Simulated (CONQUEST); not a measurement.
## ScF3 under changes of volume

One of the cells (16.150 Å³/atom); the others are scaled copies at fixed shape and fractional positions:

```
Sc F
1.0
     4.01245    0.00000    0.00000
     0.00000    4.01245    0.00000
     0.00000    0.00000    4.01245
Sc F
1 3
Cartesian
  0.0000 0.0000 0.0000
  2.0062 0.0000 0.0000
  0.0000 2.0062 0.0000
  0.0000 0.0000 2.0062
```

| Quantity | Value |
| --- | --- |
| Program | CONQUEST 1.3 |
| Functional | PBEsol |
| Potentials or basis | PseudoDojo NC PBEsol, DZP, grid of 48 × 48 × 48 points |
| k mesh | 7 × 7 × 7 |
| Occupations | fermi-dirac, width 0.05 eV |
| Spin | no spin polarisation |

```csv
volume (Å³/atom),energy over the lowest point (meV/atom),pressure (GPa),gap on the mesh (eV)
15.181,28.84,8.7,6.33
15.504,14.59,5.5,6.22
15.827,6.51,3.0,6.11
16.150,?,?,?
16.473,0.00,-0.3,5.91
16.796,2.88,-2.3,5.81
17.119,9.47,-4.1,5.71
```

Task: What does the run at 16.150 Å³/atom give?

Result: Energy over the lowest point 1.78 meV/atom; pressure 1.9 GPa; gap on the mesh 6.01 eV.

Worked out: A Birch-Murnaghan fit of order 3 (a polynomial in V^(-2/3)) to the other rows has its minimum at 16.39 Å³/atom with B0 = V·E''(V) = 97 GPa (rough, since the energies scatter). It gives 1.06 meV/atom at 16.150 Å³/atom, against the run's 1.78, and -dE/dV = 1.4 GPa, against 1.9. A straight line through the other rows of the gap, of slope -5.14 eV per unit of ln V, gives 6.01 eV, against the run's 6.01.

Energies are extrapolated to zero smearing.

Caveats: an odd mesh through Γ misses points on the zone boundary, where band edges often lie; the basis of atomic orbitals isn't converged, which shifts pressures, moduli and gaps.

Time and hardware: 7 timed runs behind this (PBEsol equation of state) needed 44 to 52 s of wall time each (median 46 s), on one thread of Intel Xeon 6975P-C (Granite Rapids). Launch command: `Conquest`. The hosts were shared with other jobs.
